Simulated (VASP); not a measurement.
# TiS (P-6m2) in VASP: single point with PBEsol

Aim: the single point of TiS with PBEsol.

Everything below comes from runs of VASP 6.6.1. Logs are shortened: lines on timing, memory, paths and dates and some standing lists are left out, and cuts for length are marked.

### 1 The structure

It takes space group P-6m2 (No. 187, hexagonal). The conventional cell has a = 3.267 Å, b = 3.267 Å, c = 3.217 Å, α = 90.00°, β = 90.00°, γ = 120.00°. Around Ti (site symmetry -6m2) lie 6 S at 2.48 Å. Around S (site symmetry -6m2) lie 6 Ti at 2.48 Å.

The cell comes from a database or a generator and needn't be the stable form of this composition.

### 2 Single point, PBEsol

INCAR

```
PREC = Accurate ; ENCUT = 520
EDIFF = 1E-7 ; ISMEAR = -1
SIGMA = 0.05 ; LREAL = F
LASPH = T ; NELM = 60
ALGO = Fast ; ISIF = 2
LWAVE = F ; LCHARG = F
GGA = PS ; NBANDS = 16
```

KPOINTS

```
Automatic mesh
0
Gamma
  13 13 11
```

POSCAR

```
TiS
1.0
    3.2671707815      0.0000000000      0.0000000000
   -1.6335853908      2.8294528953      0.0000000000
    0.0000000000      0.0000000000      3.2170621100
Ti S
1 1
Direct
    0.6666666667      0.3333333333      0.0000000000
    0.0000000000      0.0000000000      0.5000000000
```

Potentials or basis: VASP PAW PBE potentials, release 64 (Ti_sv, S).

Launch:

```bash
$ cat potpaw_PBE.64/Ti_sv/POTCAR potpaw_PBE.64/S/POTCAR > POTCAR
$ mpirun -np 1 vasp_std > vasp.out
```

OUTCAR:

```text
PREC = Accurate
   ENCUT = 520
   EDIFF = 1E-7
   ISMEAR = -1
   LREAL = F
   LASPH = T
   NELM = 60
   ISIF = 2
   GGA = PS

 ion  position               nearest neighbor table
   1  0.667  0.333  0.000-   2 2.48   2 2.48   2 2.48   2 2.48   2 2.48   2 2.48
   2  0.000  0.000  0.500-   1 2.48   1 2.48   1 2.48   1 2.48   1 2.48   1 2.48

  LATTYP: Found a hexagonal cell.
 ALAT       =     3.2671707815
 C/A-ratio  =     0.9846629776

  Lattice vectors:

 A1 = (   3.2671707815,   0.0000000000,   0.0000000000)
 A2 = (  -1.6335853908,   2.8294528953,   0.0000000000)
 A3 = (   0.0000000000,   0.0000000000,   3.2170621100)

Analysis of symmetry for initial positions (statically):
=====================================================================
 Subroutine PRICEL returns:
 Original cell was already a primitive cell.

 Routine SETGRP: Setting up the symmetry group for a
 hexagonal supercell.

 Subroutine GETGRP returns: Found 12 space group operations
 (whereof 12 operations were pure point group operations)
 out of a pool of 24 trial point group operations.

The static configuration has the point symmetry D_3h.

Analysis of symmetry for dynamics (positions and initial velocities):
=====================================================================
 Subroutine PRICEL returns:
 Original cell was already a primitive cell.

 Routine SETGRP: Setting up the symmetry group for a
 hexagonal supercell.

 Subroutine GETGRP returns: Found 12 space group operations
 (whereof 12 operations were pure point group operations)
 out of a pool of 24 trial point group operations.

The dynamic configuration has the point symmetry D_3h.

 Subroutine INISYM returns: Found 12 space group operations
 (whereof 12 operations are pure point group operations),
 and found     1 'primitive' translations

----------------------------------------------------------------------------------------

                                     Primitive cell

  volume of cell :      29.7395

  direct lattice vectors                    reciprocal lattice vectors
     3.267170781  0.000000000  0.000000000     0.306075215  0.176712608  0.000000000
    -1.633585391  2.829452895  0.000000000     0.000000000  0.353425216  0.000000000
     0.000000000  0.000000000  3.217062110     0.000000000  0.000000000  0.310842615

  length of vectors
     3.267170781  3.267170782  3.217062110     0.353425216  0.353425216  0.310842615

  position of ions in fractional coordinates (direct lattice)
     0.666666667  0.333333333  0.000000000
     0.000000000  0.000000000  0.500000000

  ion indices of the primitive-cell ions
   primitive index   ion index
                 1           1
                 2           2

----------------------------------------------------------------------------------------

 KPOINTS: Automatic mesh

Automatic generation of k-mesh.
 Grid dimensions read from file:
 generate k-points for:   13   13   11

 Generating k-lattice:

  Cartesian coordinates                     Fractional coordinates (reciprocal lattice)
     0.023544247  0.013593278  0.000000000     0.076923077 -0.000000000  0.000000000
     0.000000000  0.027186555  0.000000000     0.000000000  0.076923077  0.000000000
     0.000000000  0.000000000  0.028258420     0.000000000  0.000000000  0.090909091

  Length of vectors
     0.027186555  0.027186555  0.028258420

  Shift w.r.t. Gamma in fractional coordinates (k-lattice)
     0.000000000  0.000000000  0.000000000

 Subroutine IBZKPT returns following result:
 ===========================================

 Found    126 irreducible k-points:

 Following reciprocal coordinates:
            Coordinates               Weight
  0.000000  0.000000  0.000000      1.000000
  0.076923  0.000000  0.000000      6.000000
  0.153846  0.000000  0.000000      6.000000
  0.230769  0.000000  0.000000      6.000000
  0.307692  0.000000  0.000000      6.000000
  0.384615  0.000000  0.000000      6.000000
[... 16 lines left out ...]
  0.076923  0.000000  0.090909     12.000000
  0.153846  0.000000  0.090909     12.000000
 [... further k-points ...]
   k-points           NKPTS =    126   k-points in BZ     NKDIM =    126   number of bands    NBANDS=     16
   number of dos      NEDOS =    301   number of ions     NIONS =      2
   total plane-waves  NPLWV =  13824
   dimension x,y,z NGX =    24 NGY =   24 NGZ =   24
   dimension x,y,z NGXF=    48 NGYF=   48 NGZF=   48
   ions per type =               1   1
   NGX,Y,Z   is equivalent  to a cutoff of  12.21, 12.21, 12.40 a.u.
   NGXF,Y,Z  is equivalent  to a cutoff of  24.42, 24.42, 24.80 a.u.
 SYSTEM =  unknown system
   PREC   = accura    normal or accurate (medium, high low for compatibility)
   ISTART =      0    job   : 0-new  1-cont  2-samecut
   ICHARG =      2    charge: 1-file 2-atom 10-const
   ISPIN  =      1    spin polarized calculation?
   LNONCOLLINEAR =      F non collinear calculations
   LSORBIT =      F    spin-orbit coupling
   LASPH  =      T    aspherical Exc in radial PAW
   ENCUT  =  520.0 eV  38.22 Ry    6.18 a.u.   6.07  6.07  5.98*2*pi/ulx,y,z
   NELM   =     60;   NELMIN=  2; NELMDL= -5     # of ELM steps
   EDIFF  = 0.1E-06   stopping-criterion for ELM
   LREAL  =      F    real-space projection
   EDIFFG = 0.1E-05   stopping-criterion for IOM
   NSW    =      0    number of steps for IOM
   IBRION =     -1    ionic relax: 0-MD 1-quasi-New 2-CG
   NFREE  =      0    steps in history (QN), initial steepest desc. (CG)
   ISIF   =      2    stress and relaxation
   ISYM   =      2    0-nonsym 1-usesym 2-fastsym
   POTIM  = 0.5000    time-step for ionic-motion
   TEBEG  =    0.0;   TEEND  =   0.0 temperature during run
   PSTRESS=    0.0 pullay stress
   NELECT =      18.0000    total number of electrons
   NUPDOWN=      -1.0000    fix difference up-down
   EMIN   =  10.00;   EMAX   =-10.00  energy-range for DOS
   EFERMI =   0.00;   METHOD = LEGACY
   ISMEAR =    -1;   SIGMA  =   0.05  broadening in eV -4-tet -1-fermi 0-gaus
   EFERMI_NEDOS =   21; number of points for ismear=-14 and -15
   IALGO  =     68    algorithm
   IMIX   =      4    mixing-type and parameters
     AMIX     =   0.40;   BMIX     =  1.00
     AMIX_MAG =   1.60;   BMIX_MAG =  1.00
  volume/ion in A,a.u.               =      14.87       100.35
  Fermi-wavevector in a.u.,A,eV,Ry     =   1.384802  2.616897 26.091582  1.917677
  Thomas-Fermi vector in A             =   2.509272
   LORBIT       =      0    0 simple, 1 ext, 2 COOP (PROOUT), +10 PAW based schemes
   GGA     = PS    functional components
   LHFCALC =     F    Hartree Fock is set to
   AEXX    =    0.0000 exact exchange contribution
   IVDW    =     0    specifies the selected vdW correction
   LEPSILON=     F    determine dielectric tensor
   LRPA    =     F    only Hartree local field effects (RPA)
 non-spin polarized calculation
 RMM-DIIS sequential band-by-band and
  energy-cutoff  :      520.00
  volume of cell :       29.74
 maximum number of plane-waves:       820
   NGX = 13   NGY = 13   NGZ = 11

 number of electron      17.9999995 magnetization

 Free energy of the ion-electron system (eV)
  ---------------------------------------------------
  ext. energy  EPLUGINS =         0.00000000
  ---------------------------------------------------
  free energy    TOTEN  =       -15.96684249 eV

  energy without entropy =      -15.96384582  energy(sigma->0) =      -15.96534415

 E-fermi :   9.7201     XC(G=0): -11.8799

 val. band max:        9.7065531179   @ k =   0.3846   0.2308   0.0000
 cond. band min:       9.7328899346   @ k =   0.0769   0.0000   0.3636
 fundamental gap:      0.0263368167
 Fermi energy:         9.7200834420

 k-point     1 :       0.0000    0.0000    0.0000
  band No.  band energies     occupation
      1     -47.2735      2.00000
      2     -23.6966      2.00000
      3     -23.5189      2.00000
      4     -23.5189      2.00000
      5      -5.9898      2.00000
      6       6.5940      2.00000
[... 8 lines left out ...]
     15      17.7592      0.00000
     16      18.1776      0.00000

 k-point     2 :       0.0769    0.0000    0.0000
  band No.  band energies     occupation
      1     -47.2722      2.00000
      2     -23.6950      2.00000
      3     -23.5311      2.00000
      4     -23.5216      2.00000
      5      -5.9119      2.00000
      6       6.2211      2.00000
[... 8 lines left out ...]
     15      17.3280      0.00000
     16      18.4589      0.00000

 k-point     3 :       0.1538    0.0000    0.0000
  band No.  band energies     occupation
      1     -47.2687      2.00000
      2     -23.6904      2.00000
      3     -23.5649      2.00000
      4     -23.5291      2.00000
      5      -5.6873      2.00000
      6       5.3949      2.00000
[... 8 lines left out ...]
     15      17.1891      0.00000
     16      19.2347      0.00000

 k-point     4 :       0.2308    0.0000    0.0000
  band No.  band energies     occupation
      1     -47.2638      2.00000
      2     -23.6839      2.00000
      3     -23.6121      2.00000
      4     -23.5396      2.00000
      5      -5.3442      2.00000
      6       4.4243      2.00000
[... 8 lines left out ...]
     15      17.6078      0.00000
     16      19.1754      0.00000
[... 324 lines left out ...]
 k-point    22 :       0.0000    0.0000    0.0909
  band No.  band energies     occupation
      1     -47.2723      2.00000
      2     -23.7121      2.00000
      3     -23.5176      2.00000
      4     -23.5176      2.00000
      5      -5.8993      2.00000
      6       6.0366      2.00000
[... 8 lines left out ...]
     15      18.2502      0.00000
     16      18.2623      0.00000

 k-point    23 :       0.0769    0.0000    0.0909
  band No.  band energies     occupation
      1     -47.2711      2.00000
      2     -23.7104      2.00000
      3     -23.5297      2.00000
      4     -23.5203      2.00000
      5      -5.8236      2.00000
      6       6.0222      2.00000
[... 8 lines left out ...]
     15      17.5433      0.00000
     16      18.5206      0.00000

 k-point    24 :       0.1538    0.0000    0.0909
  band No.  band energies     occupation
      1     -47.2676      2.00000
      2     -23.7054      2.00000
      3     -23.5632      2.00000
      4     -23.5277      2.00000
      5      -5.6053      2.00000
      6       5.4501      2.00000
[... 8 lines left out ...]
     15      17.2823      0.00000
     16      19.2427      0.00000

 [... further k-points ...]
[... 5 lines left out ...]
  --------------------------------------------------------------------------------------
  -------------------------------------------------------------------------------------
  Total       -0.9572819     -0.9572819     -1.0506668      0.0000000     -0.0000000      0.0000000
  in kB      -51.5723208    -51.5723208    -56.6033121      0.0000000     -0.0000000      0.0000000
  external PRESSURE =     -53.2493179 kB  Pullay stress =       0.0000000 kB

 VOLUME and BASIS-vectors are now :
 -----------------------------------------------------------------------------
  energy-cutoff  :      520.00
  volume of cell :       29.74
      direct lattice vectors                 reciprocal lattice vectors
     3.267170781  0.000000000  0.000000000     0.306075215  0.176712608  0.000000000
    -1.633585391  2.829452895  0.000000000     0.000000000  0.353425216  0.000000000
     0.000000000  0.000000000  3.217062110     0.000000000  0.000000000  0.310842615

 POSITION                                       TOTAL-FORCE (eV/Angst)
 -----------------------------------------------------------------------------------
      1.63359      0.94315      0.00000        -0.000000      0.000000      0.000000
      0.00000      0.00000      1.60853         0.000000      0.000000      0.000000
 -----------------------------------------------------------------------------------
    total drift:                               -0.000000      0.000000      0.000000

  FREE ENERGIE OF THE ION-ELECTRON SYSTEM (eV)
  ---------------------------------------------------
  free  energy   TOTEN  =       -15.9668424871 eV

  energy  without entropy=      -15.9638458181  energy(sigma->0) =      -15.96534415
```

Run time: 3 min. Hardware: 1 thread of AMD EPYC, shared host; peak memory 0.14 GiB.

What came out:

```
Free energy            : -15.9668 eV
Pressure               : -5.3 GPa
Band gap on the k mesh : none (metal or under the smearing width)
```

Stress tensor (GPa, compression positive):
```
-5.16  0.00  0.00
 0.00 -5.16  0.00
 0.00  0.00 -5.66
```

Caveat: the PAW data sets were made with another functional, which shifts forces and pressure a little.
